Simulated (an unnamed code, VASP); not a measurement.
## One calculation of MgTe, two programs

```
Mg Te
1.0
     0.00000    2.98762    2.98762
     2.98762    0.00000    2.98762
     2.98762    2.98762    0.00000
Mg Te
1 1
Direct
  0.00000 0.00000 0.00000
  0.50000 0.50000 0.50000
```

The cell comes from a database or a generator and needn't be the stable form of this composition.

Alike in both runs: task single point; functional PBE; k mesh 10 × 10 × 10; occupations gaussian, width 0.05 eV; no spin polarisation.

|  | VASP | unnamed code |
| --- | --- | --- |
| version | VASP 6.6.1 | unnamed code |
| potentials or method | VASP PAW PBE potentials, release 64 (Mg, Te) | scalar-relativistic, plane waves, PAW |
| plane-wave cutoff (eV) | 520 | 420 |
| valence electrons in the cell | 8 | 26 |

The unnamed code gave:

```
gap on the k mesh at the Fermi level (eV) : 0.45
least direct gap on the mesh (eV)         : 2.10
pressure (GPa)                            : 0.0
```

Task: What did VASP give for the same quantities?

Result: gap on the k mesh at the Fermi level (eV): 0.43; least direct gap on the mesh (eV): 2.09; pressure (GPa): -0.1.

With one functional, cell and mesh, what is left measures potentials, basis and numerics. The two sets of potentials don't hold the same shells in valence.

Caveats: spin-orbit coupling is left out, which moves the levels of the heavy elements. A k mesh can miss the band edges.

How long it took:

- unnamed code: 1.8 s of wall time on 2 threads of an Arm Neoverse V1, started by `dft run input.yaml --threads 2 --pin off --max-ram 5120MiB --backend cpu --events-out ev --progress --plain --runs-dir out`.

Each run was timed once on a host shared with other jobs, which can slow it. A time includes anything else that the run computed. The unnamed code was a development build. These times show the scale of the cost.
